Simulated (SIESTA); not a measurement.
The system is TiS.

```
Ti S
1.0
     3.26717    0.00000    0.00000
    -1.63359    2.82945    0.00000
     0.00000    0.00000    3.21706
Ti S
1 1
Direct
  0.66667 0.33333 0.00000
  0.00000 0.00000 0.50000
```

The cell comes from a database or a generator and needn't be the stable form of this composition.

| Item | Value |
| --- | --- |
| Program | SIESTA 5.4.2 |
| Task | single point |
| Functional | PBE |
| Potentials or basis | PseudoDojo 0.4 standard (PBE files) |
| Basis | DZP (energy shift 0.002 Ry) |
| Grid cutoff | 800 Ry |
| Energy shift | 0.002 Ry |
| k mesh | 9 × 9 × 8 |
| Occupations | fermi-dirac, width 0.05 eV |
| Spin | no spin polarisation |

On this cell: pressure 1.8 GPa; largest force under 0.003 eV/Å; band gap on the k mesh none (metal or under the smearing width).

The same run follows on a disturbed copy (atoms moved at random, drawn with an rms of 0.05 Å):

```
Ti S
1.0
     3.26717    0.00000    0.00000
    -1.63359    2.82945    0.00000
     0.00000    0.00000    3.21706
Ti S
1 1
Direct
  0.66469 0.32228 0.99974
  0.99691 0.99249 0.49199
```

Q: What changes?

A: The energy (extrapolated to zero smearing) moves by +1.6 meV/atom; pressure 1.8 GPa; largest force 0.228 eV/Å; band gap on the k mesh none (metal or under the smearing width).

Forces in eV/Å, atoms in the order of the input:
```
Ti  -0.095  0.100 -0.181
S    0.095 -0.100  0.181
```

Stress tensor (GPa, compression positive):
```
 1.83 -0.25  0.05
-0.25  1.28 -0.05
 0.05 -0.05  2.35
```

Caveats: semicore shells carry a single zeta, which can move pressures by several GPa and volumes by a few percent; the basis of atomic orbitals isn't converged, which shifts pressures, moduli and gaps.

Cost: of two timed runs behind this (PBE single point; inputs of 2 atoms), the shorter needed 69 s of wall time and the longer 70 s, on one thread of Arm Neoverse V1. Launch command: `siesta TiS.fdf > TiS.out 2>&1`. The hosts were shared with other jobs.
